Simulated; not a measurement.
# TaRu (Pm-3m): settings compared

Aim: see how the results for TaRu move with the level of theory and the settings. Levels: RPBE, revPBE+D3(BJ), revPBE+D4, BLYP+D3(BJ). Tasks: relaxation of cell and atoms.

Program: an electronic-structure code. These are calculated values, not measurements. Logs are shortened: lines on timing, memory, paths and dates and some standing lists are left out, and cuts for length are marked.

## Step 1: The structure

It takes space group Pm-3m (No. 221, cubic). The conventional cell has a = 3.187 Å, b = 3.187 Å, c = 3.187 Å, α = 90.00°, β = 90.00°, γ = 90.00°. Ta (site symmetry m-3m) is surrounded by 8 Ru at 2.76 Å. Around Ru (site symmetry m-3m) lie 8 Ta at 2.76 Å.

## Step 2: Relaxation of cell and atoms, RPBE

Contents of input.yaml:

```yaml
crystal:
  lattice:
    - [3.187, 0.0, 0.0]
    - [0.0, 3.187, 0.0]
    - [0.0, 0.0, 3.187]
  atoms:
    - { symbol: Ta, position: [0.5, 0.5, 0.5] }
    - { symbol: Ru, position: [0.0, 0.0, 0.0] }
hamiltonian:
  xc: rpbe
  pseudopotentials: { kind: paw }
kpoints:
  mp_grid: { grid: [8, 8, 8] }
scf:
  occupations: { method: fermi_dirac, width: 0.05 }
output:
  forces: true
  stress: true
  eigenvalues: true
  write_density: true
  write_potential: true
  elf: true
  volumetric_format: npy
relax:
  f_tol: 0.01
  max_steps: 40
  cell: { stress_tol: 0.05 }
```

Potentials or basis: built-in PAW.

On the command line:

```console
$ dft run input.yaml --threads 2 --pin off --max-ram 5632MiB --backend cpu --events-out ev --progress --plain --runs-dir out
```

Log:

```text
Warning: RAYON_NUM_THREADS=2 ignored (pool sized by the plan → 2); use --threads N
Engine: dft, aarch64-unknown-linux-gnu
Pseudopotentials: kind: paw
Pseudopotential: Ta, paw, valence charge 13, recommended cutoff 420 eV (normal), Ta.paw
Pseudopotential: Ru, paw, valence charge 16, recommended cutoff 420 eV (normal), Ru.paw
Functional definition: RPBE
  parameter kappa = 0.804
  parameter beta = 0.06672455060314922
  exchange = rpbe_x(kappa = kappa, mu = beta*pi^2/3)
  correlation = pbe_c(beta = beta)
Crystal: 2 atoms, lattice volume = 32.370 Å³
Basis set: ecut = 420 eV, 619 PW (Γ), exchange–correlation on 48×48×48 points (8 copies of the dense FFT grid, shifted against one another)
Bands: 19, of which v1, the nominal top of the filled ones, is band 15 counted from 1 (14 counted from 0)
Symmetry: 48 space group operations
Space group: Pm-3m (ITA 221), of the structure as read, at distance tolerance 3.2e-5 Å
k-points: 35 of 512
Non-local potential: Ta, projectors of the file, l = 0: 3, l = 1: 2, l = 2: 2, l = 3: 1
Non-local potential: Ru, projectors of the file, l = 0: 3, l = 1: 2, l = 2: 2, l = 3: 1
PAW form: soft (Blöchl's): semilocal exchange-correlation on the pseudo side does not see the compensation charge
PAW frozen core: Ta, regenerated for the run's functional, and the local potential with it (the file was generated under x = pbe(κ = 0.804, μ = 0.2195149727645171), c = pbe(β = 0.06672455060314922))
PAW frozen core: Ru, regenerated for the run's functional, and the local potential with it (the file was generated under x = pbe(κ = 0.804, μ = 0.2195149727645171), c = pbe(β = 0.06672455060314922))
PAW one-centre angular grid: Ta, 590 points (default); XC on 64 Gauss nodes
PAW one-centre angular grid: Ru, 590 points (default); XC on 64 Gauss nodes
Initial density: superposition of atomic densities (neutral atoms: chi_scale 0, normalization atom), corrected by the library's trained network
Initial wavefunctions: pseudopotential atomic-orbital guess
Functional: x = rpbe, c = pbe(β = 0.06672455060314922)
SCF iter   1: F=—  HF=-15831.358293 eV  |F-HF|=—  |Δ(HF+E_count)|=         —  Δρ=6.44e-3  dr2=2.26e-2  ethr=1.77e-3  ⟨swp⟩=5.5  Hψ=2858  notcnv=0
preconditioner: auto → none  [metal: Δε(μ)=0.011 eV  Ē_g=5.429 eV  σ=0.050 eV  W_gap=0.05  n_scr=6 (ndim 8)  ℏωp=23.5 eV  f_vac=0.000  D(μ)=3.35/eV (n_scr^D=32)  sad-step TF]
SCF iter   2: F=—  HF=-15831.358796 eV  |F-HF|=—  |Δ(HF+E_count)|=   5.02e-4  Δρ=5.03e-3  dr2=1.51e-2  ethr=7.81e-5  ⟨swp⟩=1.8  Hψ=1001  notcnv=0
SCF iter   3: F=—  HF=-15831.357558 eV  |F-HF|=—  |Δ(HF+E_count)|=   1.24e-3  Δρ=1.26e-3  dr2=8.66e-4  ethr=5.22e-5  ⟨swp⟩=1.0  Hψ=666  notcnv=0
SCF iter   4: F=—  HF=-15831.357476 eV  |F-HF|=—  |Δ(HF+E_count)|=   8.26e-5  Δρ=2.92e-4  dr2=3.65e-5  ethr=2.99e-6  ⟨swp⟩=1.4  Hψ=694  notcnv=0
SCF iter   5: F=—  HF=-15831.357457 eV  |F-HF|=—  |Δ(HF+E_count)|=   1.87e-5  Δρ=9.12e-5  dr2=2.73e-6  ethr=1.26e-7  ⟨swp⟩=2.3  Hψ=1063  notcnv=0
SCF iter   6: F=-15831.357456 eV  HF=-15831.357456 eV  |F-HF|=4.22e-8  |Δ(HF+E_count)|=   5.09e-7  Δρ=1.33e-5  dr2=5.54e-8  ethr=3.45e-10  ⟨swp⟩=6.6  Hψ=4355  notcnv=0
SCF 1 converged in 6 iterations: F = -15831.357456 eV  dr2 = 5.54e-8
[... 40 lines left out ...]
SCF iter   7: F=-15831.357844 eV  HF=-15831.357844 eV  |F-HF|=7.28e-12  |Δ(HF+E_count)|=    0.00e0  Δρ=1.83e-9  dr2=1.22e-15  ethr=1.00e-12  ⟨swp⟩=1.0  Hψ=665  notcnv=0
SCF iter   8: F=-15831.357844 eV  HF=-15831.357844 eV  |F-HF|=1.82e-12  |Δ(HF+E_count)|=    0.00e0  Δρ=5.11e-10  dr2=5.38e-17  ethr=1.00e-12  ⟨swp⟩=2.0  Hψ=1951  notcnv=0
SCF 4 converged in 8 iterations: F = -15831.357844 eV  dr2 = 5.38e-17
relax step   4: F+E_penalty+E_count = -15831.35784389 eV  Δ(F+E_penalty+E_count) = -6.529e-5 eV  max|allowed force component| = 1.512e-30 eV/Å  Δτ_max = 0.0000 Å  P = -0.015 GPa  Ω = 32.502 Å³  stress off target by 1.54e-2 GPa  SCF on the basis re-selected at this cell (its energy is not comparable with the rows above)  (8 SCF iters)
basis re-selected at this cell: Δ(F+E_penalty+E_count) = -6.529e-5 eV, ΔP = -0.000 GPa vs the last step (what re-selecting the basis moved, of the pressure what is left beyond the Pulay correction that the steps carried, after the strain that the cell walked since its last selection, with what the two solves' SCF thresholds leave and, on support functions, any second-order correction that the steps lacked; it is no measure of the basis error at this ecutwfc). This SCF's stress stands 1.54e-2 GPa from its target on what of the cell is left free (relax.cell.stress_tol is 5.00e-2 GPa) and its largest allowed force component is 1.51e-30 eV/Å (relax.f_tol is 1.00e-2 eV/Å): within both
SCF converged after 8 iterations
Free energy (F): -15831.357844 eV
Harris-Foulkes:  -15831.357844 eV  (|F-HF|=1.82e-12)
Internal energy: -15831.330619 eV  (E = F + TS)
E sigma→0 (E₀):  -15831.344231 eV
Entropy (-TS):   -0.027225 eV (-13.612 meV/atom)
Fermi energy:    21.101367 eV
--- Per-component energies (eV) ---
  E_band       = -187.649646
  E_kinetic    = 878.889175
  E_local      = -1966.781039  (includes V_loc(G=0)·N_el)
  E_nonlocal   = 355.346283
  E_hartree    = 660.279654
  E_xc         = -409.232675
  E_vxc        = -442.687685  (∫ρ·V_xc dr)
  E_paw        = -11876.585231  (= ΣΔE_a)
  E_vpaw       = -332.975645  (= ΣTr[D̂ρ^β])
  E_aug_tail   = -0.000042  (compensation charges beyond the density's cutoff)
  E_ewald      = -3473.118721
  E_core_change = -0.128024  (= ΣΔE_core)
  E_smearing   = -0.027225  (= −TS)
  E_closure    = 0.000000  (closes the sum)
  Σ components = -15831.357844   (vs F -15831.357844, Δ=0.00e0)
--- Forces (eV/Å), atoms counted from 1 ---
  atom   1  Ta    -0.00000000     0.00000000     0.00000000
  atom   2  Ru    -0.00000000     0.00000000     0.00000000
  max |Σ_I F_I| component: 3.29e-30 eV/Å
--- Stress (GPa, compression-positive) ---
       -0.015420      -0.000000      -0.000000
       -0.000000      -0.015420      -0.000000
       -0.000000      -0.000000      -0.015420
  P = ⅓ Tr σ = -0.0154 GPa (-0.154 kbar)
--- Band table (eV; the first three rows and the last of 35) ---
  k-point 0: bands = ["-52.0606", "-47.6470", "-22.0414", "-22.0414", "-22.0414", "-13.9831", "-13.9831", "-13.9831", "12.3410", "15.3210", "15.3210", "18.7627", "18.7627", "18.7627", "22.0759", "22.0759", "25.0472", "25.0472", "25.0472"]
  k-point 1: bands = ["-52.0594", "-47.6458", "-22.0545", "-22.0390", "-22.0390", "-14.0296", "-13.9830", "-13.9830", "12.6784", "15.4915", "15.5703", "18.7339", "18.7339", "18.8727", "21.6945", "22.2069", "24.0757", "24.0757", "24.8204"]
  k-point 2: bands = ["-52.0564", "-47.6429", "-22.0858", "-22.0330", "-22.0330", "-14.1405", "-13.9829", "-13.9829", "13.6140", "15.9882", "16.1669", "18.6945", "18.6945", "19.1705", "20.7250", "22.4392", "22.5997", "22.5997", "24.2522"]
  k-point 34: bands = ["-52.0394", "-47.6145", "-22.1143", "-22.1143", "-22.1143", "-14.2370", "-14.2370", "-14.2370", "17.3718", "17.3718", "17.3718", "18.1848", "18.1848", "18.1848", "20.8195", "20.8195", "25.2689", "25.2689", "28.0535"]
--- Relaxed structure (3 steps of the walk, 2 accepted, 1 SCFs on fresh bases) ---
  F+E_penalty+E_count = -15831.35784389 eV   max|allowed force component| = 1.512e-30 eV/Å   (the final SCF, on the basis selected at the relaxed cell)
  cell:  # Å, volume = 32.5019 Å³
    - [3.1913150429579407, -4.0123540508067405e-35, 3.209883240645393e-35]
    - [-7.222237291452134e-35, 3.1913150429579407, 0.0]
    - [0.0, 0.0, 3.1913150429579407]
  atoms:
    - { symbol: Ta, position: [0.5, 0.5, 0.5] }
    - { symbol: Ru, position: [-1.8893016438329772e-47, -1.4312891241158918e-49, -5.852095443365248e-98] }
```

rho_z.tsv:

```text
# z_ang	rho[e/angstrom^3]
# format = dft-planar-average/11
# lattice	3.191315043	-0.000000000	0.000000000
# lattice	-0.000000000	3.191315043	0.000000000
# lattice	0.000000000	0.000000000	3.191315043
# sites	2
# site	73	1.595657521	1.595657521	1.595657521
# site	44	-0.000000000	-0.000000000	-0.000000000
0.000000	1.434096e0
0.132971	1.390975e0
0.265943	1.254918e0
0.398914	1.036278e0
0.531886	7.924945e-1
0.664857	6.019139e-1
[... 16 lines left out ...]
2.925372	1.254918e0
3.058344	1.390975e0
```

Run time: 3.7 s. Hardware: 2 threads of Arm Neoverse V1, shared host; peak memory 0.32 GiB.

Results:

```yaml
Free_energy: -15831.3578 eV
Relaxed_volume: 16.25 Å³/atom
Relaxed_cell: a = 3.191 Å, b = 3.191 Å, c = 3.191 Å, α = 90.00°, β = 90.00°, γ = 90.00°
Space_group_after_relaxing_to_0.05_Å: Pm-3m (No. 221)
Energy_gained_by_relaxing: 0.2 meV/atom
Ionic_steps: 3
Pressure_after_relaxing: 0.0 GPa
Band_gap_on_the_k_mesh: none (metal or under the smearing width)
```

The path:
| step | energy change (eV) | largest force (eV/Å) | volume (Å³) |
| --- | --- | --- | --- |
| 1 | 0.0000 | 0.0000 | 32.37 |
| 2 | -0.0003 | 0.0000 | 32.50 |
| 3 | -0.0004 | 0.0000 | 32.50 |

Final structure:
```yaml
crystal:
  lattice:
    - [3.19132, 0.00000, 0.00000]
    - [0.00000, 3.19132, 0.00000]
    - [0.00000, 0.00000, 3.19132]
  atoms:
    - { symbol: Ta, position: [0.50000, 0.50000, 0.50000] }
    - { symbol: Ru, position: [0.00000, 0.00000, 0.00000] }
```

Caveat: the plane-wave basis is chosen anew once the cell has moved, so the energies of steps on either side of that aren't comparable; the PAW data sets come from PBE, with cores solved anew for the run's functional, which leaves a small shift of forces and pressure. The run has no spin-orbit coupling, so splittings on Ta are missing.

## Step 3: Relaxation of cell and atoms, revPBE+D3(BJ)

input.yaml, as its differences from that of step 2:

```diff
@@ -9,4 +9,5 @@
 hamiltonian:
-  xc: rpbe
+  xc: revpbe
   pseudopotentials: { kind: paw }
+  dispersion: d3bj
 kpoints:
@@ -19,6 +20,2 @@
   eigenvalues: true
-  write_density: true
-  write_potential: true
-  elf: true
-  volumetric_format: npy
 relax:
```

Potentials or basis: built-in PAW.

On the command line:

```console
$ dft run input.yaml --threads 2 --pin off --max-ram 5632MiB --backend cpu --events-out ev --progress --plain --runs-dir out
```

Run time: 5.1 s. Hardware: 2 threads of Arm Neoverse V1, shared host; peak memory 0.32 GiB.

The run converged. Its results:

```yaml
Free_energy: -15827.9703 eV
Relaxed_volume: 15.41 Å³/atom
Relaxed_cell: a = 3.135 Å, b = 3.135 Å, c = 3.135 Å, α = 90.00°, β = 90.00°, γ = 90.00°
Space_group_after_relaxing_to_0.05_Å: Pm-3m (No. 221)
Energy_gained_by_relaxing: 30.2 meV/atom
Ionic_steps: 5
Pressure_after_relaxing: 0.0 GPa
Band_gap_on_the_k_mesh: none (metal or under the smearing width)
```

Step by step:
```tsv
step	energy change (eV)	largest force (eV/Å)	volume (Å³)
1	0.0000	0.0000	32.37
2	-0.0596	0.0000	31.06
3	-0.0613	0.0000	30.80
4	-0.0613	0.0000	30.82
5	-0.0605	0.0000	30.82
```

Final structure:
```
CELL_PARAMETERS angstrom
3.13539 0.00000 0.00000
0.00000 3.13539 0.00000
0.00000 0.00000 3.13539
ATOMIC_POSITIONS crystal
Ta 0.50000 0.50000 0.50000
Ru 0.00000 0.00000 0.00000
```

Levels at points of the mesh, in eV from the Fermi level:
| k point | band 11 | band 12 | band 13 | band 14 | band 15 | band 16 | band 17 | band 18 | band 19 |
| --- | --- | --- | --- | --- | --- | --- | --- | --- | --- |
| (0.00, 0.00, 0.00) | -6.23 | -2.51 | -2.51 | -2.51 | 1.02 | 1.02 | 4.24 | 4.24 | 4.24 |
| (0.00, 0.00, -0.50) | -4.10 | -2.55 | -2.50 | -2.50 | -1.49 | -0.06 | -0.06 | 0.89 | 2.37 |
| (0.00, -0.50, -0.50) | -4.30 | -4.30 | -0.38 | 0.11 | 0.58 | 0.58 | 1.67 | 4.27 | 4.53 |
| (-0.50, -0.50, -0.50) | -3.92 | -3.10 | -3.10 | -3.10 | -0.29 | -0.29 | 4.47 | 4.47 | 7.35 |

Caveat: the plane-wave basis is chosen anew once the cell has moved, so the energies of steps on either side of that aren't comparable; pairwise dispersion overbinds metals, which lowers pressure and volume; the PAW data sets come from PBE, with cores solved anew for the run's functional, which leaves a small shift of forces and pressure. Spin-orbit coupling is left out, which matters for the levels of Ta.

## Step 4: Relaxation of cell and atoms, revPBE+D4

input.yaml, as its differences from that of step 3:

```diff
@@ -11,3 +11,3 @@
   pseudopotentials: { kind: paw }
-  dispersion: d3bj
+  dispersion: d4
 kpoints:
```

On the command line:

```console
$ dft run input.yaml --threads 2 --pin off --max-ram 5632MiB --backend cpu --events-out ev --progress --plain --runs-dir out
```

Run time: 4.9 s. Hardware: 2 threads of Arm Neoverse V1, shared host; peak memory 0.31 GiB.

It converged, with:

| Item | Value |
| --- | --- |
| Free energy | -15826.8394 eV |
| Relaxed volume | 15.79 Å³/atom |
| Relaxed cell | a = 3.161 Å, b = 3.161 Å, c = 3.161 Å, α = 90.00°, β = 90.00°, γ = 90.00° |
| Space group after relaxing (to 0.05 Å) | Pm-3m (No. 221) |
| Energy gained by relaxing | 7.7 meV/atom |
| Ionic steps | 4 |
| Pressure after relaxing | 0.0 GPa |
| Band gap on the k mesh | none (metal or under the smearing width) |

Step by step:
```
step  energy change (eV)  largest force (eV/Å)  volume (Å³)
   1              0.0000                0.0000        32.37
   2             -0.0156                0.0000        31.65
   3             -0.0158                0.0000        31.57
   4             -0.0154                0.0000        31.57
```

Final structure:
```
Ta Ru
1.0
     3.16055    0.00000    0.00000
     0.00000    3.16055    0.00000
     0.00000    0.00000    3.16055
Ta Ru
1 1
Cartesian
  1.5803 1.5803 1.5803
  0.0000 0.0000 0.0000
```

Levels at points of the mesh, in eV from the Fermi level:
```tsv
k point	band 12	band 13	band 14	band 15	band 16	band 17	band 18	band 19
(0.00, 0.00, 0.00)	-2.43	-2.43	-2.43	1.00	1.00	4.11	4.11	4.11
(0.00, 0.00, -0.50)	-2.44	-2.43	-2.43	-1.44	-0.04	-0.04	0.84	2.31
(0.00, -0.50, -0.50)	-4.16	-0.37	0.10	0.52	0.52	1.62	4.14	4.38
(-0.50, -0.50, -0.50)	-3.02	-3.02	-3.02	-0.29	-0.29	4.33	4.33	7.16
```

Caveat: the plane-wave basis is chosen anew once the cell has moved, so the energies of steps on either side of that aren't comparable; pairwise dispersion overbinds metals, which lowers pressure and volume; the PAW data sets come from PBE, with cores solved anew for the run's functional, which leaves a small shift of forces and pressure. Spin-orbit coupling is left out, which matters for the levels of Ta.

## Step 5: Relaxation of cell and atoms, BLYP+D3(BJ)

input.yaml, as its differences from that of step 4:

```diff
@@ -9,5 +9,5 @@
 hamiltonian:
-  xc: revpbe
+  xc: blyp
   pseudopotentials: { kind: paw }
-  dispersion: d4
+  dispersion: d3bj
 kpoints:
```

On the command line:

```console
$ dft run input.yaml --threads 2 --pin off --max-ram 5632MiB --backend cpu --events-out ev --progress --plain --runs-dir out
```

It took 4.5 s on 2 threads of Arm Neoverse V1, shared host; peak memory 0.32 GiB.

Results (log left out):

* Free energy: -15852.1366 eV
* Relaxed volume: 15.57 Å³/atom
* Relaxed cell: a = 3.146 Å, b = 3.146 Å, c = 3.146 Å, α = 90.00°, β = 90.00°, γ = 90.00°
* Space group after relaxing (to 0.05 Å): Pm-3m (No. 221)
* Energy gained by relaxing: 18.9 meV/atom
* Ionic steps: 4
* Pressure after relaxing: 0.0 GPa
* Band gap on the k mesh: none (metal or under the smearing width)

The path:
```csv
step,energy change (eV),largest force (eV/Å),volume (Å³)
1,0.0000,0.0000,32.37
2,-0.0372,0.0000,31.31
3,-0.0382,0.0000,31.13
4,-0.0378,0.0000,31.13
```

Final structure:
```xyz
2
Lattice="3.1458 0.0000 0.0000 0.0000 3.1458 0.0000 0.0000 0.0000 3.1458" Properties=species:S:1:pos:R:3 pbc="T T T"
Ta    1.5729    1.5729    1.5729
Ru    0.0000    0.0000    0.0000
```

Levels at points of the mesh, in eV from the Fermi level:
| k point | band 12 | band 13 | band 14 | band 15 | band 16 | band 17 | band 18 | band 19 |
| --- | --- | --- | --- | --- | --- | --- | --- | --- |
| (0.00, 0.00, 0.00) | -2.50 | -2.50 | -2.50 | 0.99 | 0.99 | 4.08 | 4.08 | 4.08 |
| (0.00, 0.00, -0.50) | -2.47 | -2.45 | -2.45 | -1.47 | -0.09 | -0.09 | 0.91 | 2.23 |
| (0.00, -0.50, -0.50) | -4.23 | -0.37 | 0.08 | 0.84 | 0.84 | 1.59 | 4.06 | 4.40 |
| (-0.50, -0.50, -0.50) | -2.99 | -2.99 | -2.99 | -0.28 | -0.28 | 4.24 | 4.24 | 7.19 |

Caveat: the plane-wave basis is chosen anew once the cell has moved, so the energies of steps on either side of that aren't comparable; pairwise dispersion overbinds metals, which lowers pressure and volume; the PAW data sets come from PBE, with cores solved anew for the run's functional, which leaves a small shift of forces and pressure. Spin-orbit coupling is left out, which matters for the levels of Ta.

## Step 6: Summary

| level | gap on the mesh (eV) | pressure (GPa) | relaxed volume (Å³/atom) |
| --- | --- | --- | --- |
| RPBE | none | 0.0 | 16.25 |
| revPBE+D3(BJ) | none | 0.0 | 15.41 |
| revPBE+D4 | none | 0.0 | 15.79 |
| BLYP+D3(BJ) | none | 0.0 | 15.57 |

Alike in all rows: task relaxation of cell and atoms; potentials or basis built-in PAW; no spin polarisation; cell relaxed; k mesh 8 × 8 × 8; cutoff (eV) 420; smearing fermi-dirac 0.05 eV.

Caveats: the plane-wave basis is chosen anew once the cell has moved, so the energies of steps on either side of that aren't comparable; the PAW data sets come from PBE, with cores solved anew for the run's functional, which leaves a small shift of forces and pressure; pairwise dispersion overbinds metals, which lowers pressure and volume (some runs).

Absolute energies hang on the potentials; compare differences alone.
